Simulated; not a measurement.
## CdI2: the effect of functional

CdI2:

```
I Cd
1.0
     4.18664    0.00000    0.00000
    -2.09332    3.62574    0.00000
     0.00000    0.00000    6.76630
I Cd
2 1
Direct
  0.66667 0.33333 0.75080
  0.33333 0.66667 0.24920
  0.00000 0.00000 0.00000
```

The cell isn't the ideal one: volume scaled by 0.96.

Alike in all runs:

| Quantity | Value |
| --- | --- |
| Program | unnamed code |
| Task | single point |
| Potentials or basis | built-in PAW |
| k mesh | 7 × 7 × 4 |
| Occupations | fermi-dirac, width 0.05 eV |
| Spin | no spin polarisation |

```csv
functional,cutoff,gap on the mesh (eV),pressure (GPa)
LDA,420 eV (not typed: the program's choice for these potentials),2.27,-0.4
PBE,420 eV (not typed: the program's choice for these potentials),2.45,3.6
PBEsol,420 eV (not typed: the program's choice for these potentials),?,?
r2SCAN,500 eV (not typed: the program's choice for these potentials),2.91,2.9
```

**Question.** What does the run with functional PBEsol give?

**Answer.** gap on the mesh 2.37 eV; pressure 1.1 GPa.

Caveats: odd divisions of the mesh miss points on the zone boundary, where band edges often lie, so the gap on the mesh can be too wide; spin-orbit coupling is left out, which moves the levels of the heavy elements; the PAW data sets come from PBE, with cores solved anew for the run's functional, which leaves a small shift of forces and pressure (some runs); this functional lacks dispersion, which binds the layers, so the pressure and a relaxed spacing across them are unreliable (some runs).

A k mesh can miss the band edges.

Wall times with 3 atoms in the input: LDA single point, 3.4 s; PBE single point, 3.7 s; PBEsol single point, 3.8 s; r2SCAN single point, 6.8 s. They ran on 2 threads of Intel Xeon at 2.7 GHz. Launch command: `dft run input.yaml --threads 2 --pin off --max-ram 5632MiB --backend cpu --events-out ev --progress --plain --runs-dir out`. The times give a sense of scale, and aren't a controlled comparison. The hosts were shared, and the program was a development build.
